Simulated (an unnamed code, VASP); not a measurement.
**TaC in VASP and in the unnamed code**

```xyz
2
Lattice="0.0000 2.2230 2.2230 2.2230 0.0000 2.2230 2.2230 2.2230 0.0000" Properties=species:S:1:pos:R:3 pbc="T T T"
Ta    0.0000    0.0000    0.0000
C     2.2230    2.2230    2.2230
```

Alike in both runs: functional PBE; k mesh 10 × 10 × 10; occupations gaussian, width 0.02 eV; no spin polarisation.

|  | VASP | unnamed code |
| --- | --- | --- |
| version | VASP 6.6.1 | unnamed code |
| potentials or method | VASP PAW PBE potentials, release 64 (Ta_pv, C) | unnamed-code PAW |
| plane-wave cutoff (eV) | 520 | 420 |
| valence electrons in the cell | 15 | 17 |
| task | optical spectrum | single point |

```tsv
	VASP	unnamed code	unnamed code less VASP
gap on the k mesh at the Fermi level (eV)	none	none	-
pressure (GPa)	7.3	6.6	-0.73
```

A gap of «none» marks a metal or a gap that the smearing closes. With one functional, cell and mesh, what is left measures potentials, basis and numerics. The two sets of potentials don't hold the same shells in valence.

Caveats: spectra need much finer meshes, so this one isn't converged (VASP); independent-particle spectra lack excitons (VASP); the intraband (Drude) part of a metal's response may be missing (VASP); the pressure holds a Pulay correction of +0.3 GPa for the finite cutoff (unnamed code). The runs have no spin-orbit coupling, so splittings on Ta are missing.

How long it took:

|  | VASP | unnamed code |
| --- | --- | --- |
| wall time | not given | 0.45 s |
| run on | 1 core | 2 threads |
| processor | Intel Xeon Platinum 8559C (Emerald Rapids) | Intel Xeon 6975P-C (Granite Rapids) |
| launch command | `mpirun -np 1 vasp_std > vasp.out` | `dft run input.yaml --threads 2 --pin off --max-ram 5632MiB --backend cpu --events-out ev --progress --plain --runs-dir out` |

Each run was timed once on a host shared with other jobs, which can slow it. A run may also have computed things that aren't shown. The unnamed code was a development build. These times show the scale of the cost.
